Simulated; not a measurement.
## Notes on K2PtCl6

```xyz
9
Lattice="0.0000 4.8504 4.8504 4.8504 0.0000 4.8504 4.8504 4.8504 0.0000" Properties=species:S:1:pos:R:3 pbc="T T T"
Pt    0.0000    0.0000    0.0000
K     2.4252    2.4252    2.4252
K     7.2755    7.2755    7.2755
Cl    2.3243    4.8504    4.8504
Cl    4.8504    2.3243    4.8504
Cl    7.3764    4.8504    4.8504
Cl    4.8504    7.3764    4.8504
Cl    4.8504    4.8504    2.3243
Cl    4.8504    4.8504    7.3764
```

Single point with r2SCAN, no spin polarisation. Cutoff 500 eV, PAW datasets, 5×5×5 Γ-centred k mesh, fermi-dirac filling (width 0.1 eV).

Contacts: Pt–Cl at 2.32 Å: least valence density 0.69 e/Å³ and ELF 0.40 there. K–Cl at 3.43 Å: least valence density 0.04 e/Å³ and ELF 0.02 there, a closed-shell (ionic or weak) contact. These are pseudo-fields; inside the PAW spheres they differ from the all-electron ones.
Electronic structure: The gap is 2.01 eV, direct at the points sampled.
Stress: The pressure is 0.7 GPa (compression positive), so with the atoms held at these fractions the cell would first expand.
Formation energy: -1.46 eV an atom against the elements' usual phases (free molecules for gases, crystals otherwise, with no correction for O₂ or N₂), so it is bound against them; other compounds may still compete. Relaxing would lower it.

Origin: a database entry at a rescaled volume. Caveats: no spin-orbit coupling, which can shift this gap by tenths of an eV.

The run behind this (9 atoms in its input) took 1.9 min on one thread (processor not recorded). The program was a development build.
